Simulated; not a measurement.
Crystal: OsRu.

```
Os Ru
1.0
     2.72701    0.00000    0.00000
    -1.36351    2.36166    0.00000
     0.00000    0.00000    4.30032
Os Ru
1 1
Direct
  0.00000 0.00000 0.50000
  0.66667 0.33333 0.00000
```

The cell comes from a database or a generator and needn't be the stable form of this composition.

```yaml
Program: an electronic-structure code
Task: relaxation of cell and atoms
Functional: PBEsol
Potentials_or_basis: PseudoDojo stringent
Cutoff: 1143 eV
Density_cutoff: 4572 eV
k_mesh: 11 × 11 × 6
Occupations: gaussian, width 0.025 eV
Spin: spin-orbit coupling, no magnetisation
```

At the start: volume 13.85 Å³/atom.

**Question.** How do energy, volume and symmetry change on relaxing?

**Answer.** Over 4 steps the energy falls by 3.8 meV/atom and the volume is 13.64 Å³/atom (-1.5 %); space group P-6m2 (No. 187, to 0.05 Å).

Step by step:
```csv
step,energy change (eV),largest force (eV/Å),volume (Å³)
1,0.0000,0.0000,27.70
2,-0.0076,0.0000,27.31
3,-0.0077,0.0000,27.29
4,-0.0075,0.0000,27.29
```

Final structure:
```
Os Ru
1.0
     2.70983    0.00000    0.00000
    -1.35491    2.34678    0.00000
     0.00000    0.00000    4.29056
Os Ru
1 1
Direct
  0.00000 0.00000 0.50000
  0.66667 0.33333 0.00000
```

Cost: the PBEsol cell relaxation with spin-orbit coupling behind this (2 atoms in its input) took 2.5 min of wall time on 2 threads of Arm Neoverse V1. The host was shared with other jobs. The program was a development build.
